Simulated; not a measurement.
ZrPbO₃: random displacements

Theory: DFT PBEsol, scalar-relativistic, plane waves, PAW. Cutoff 420 eV, Γ-centred 6×6×6 k-points, Gaussian smearing of 0.05 eV. Spin–orbit coupling is left out, which matters for the heavy elements here. No spin polarisation. Energies are free energies at this smearing, counted from the undisturbed cell; pressure is positive in compression.

Reference structure (as given, not relaxed at this level, and it needn't be the usual structure):

```
CELL_PARAMETERS angstrom
4.20893 0.00000 0.00000
0.00000 4.20893 0.00000
0.00000 0.00000 4.20893
ATOMIC_POSITIONS crystal
Zr 0.00000 0.00000 0.00000
Pb 0.50000 0.50000 0.50000
O 0.50000 0.00000 0.00000
O 0.00000 0.00000 0.50000
O 0.00000 0.50000 0.00000
```

The atoms are displaced (Å, in the unstrained cell):

| atom | ux | uy | uz |
| --- | --- | --- | --- |
| Zr1 | -0.037 | 0.278 | -0.065 |
| Pb2 | 0.051 | 0.088 | 0.228 |
| O3 | 0.207 | -0.331 | 0.207 |
| O4 | 0.011 | -0.018 | -0.354 |
| O5 | -0.232 | -0.016 | -0.016 |

Strain (Voigt, engineering shear): (-0.0111, -0.0119, -0.0207, -0.0191, -0.0155, 0.0098).

Problem. What are the energy change, the stress and the forces?

Solution. ΔE = 444.2 meV/atom; stress (xx, yy, zz, yz, xz, xy; compression positive) (5.94, 21.05, 11.36, -0.41, 2.42, -2.76) GPa; gap on the mesh 1.87 eV.
```
atom Fx (eV/Å) Fy Fz
 Zr1       2.05  -5.12  -3.40
 Pb2       0.15   1.18  -0.59
  O3      -3.65   0.54  -1.73
  O4       0.86  -0.43   6.85
  O5       0.58   3.84  -1.13
```

Symmetry holds off the tilts and polar distortions that many cubic perovskites undergo.

Cost: 1 run of about 0.29 core-minutes, on Arm Neoverse V2 (shared hosts).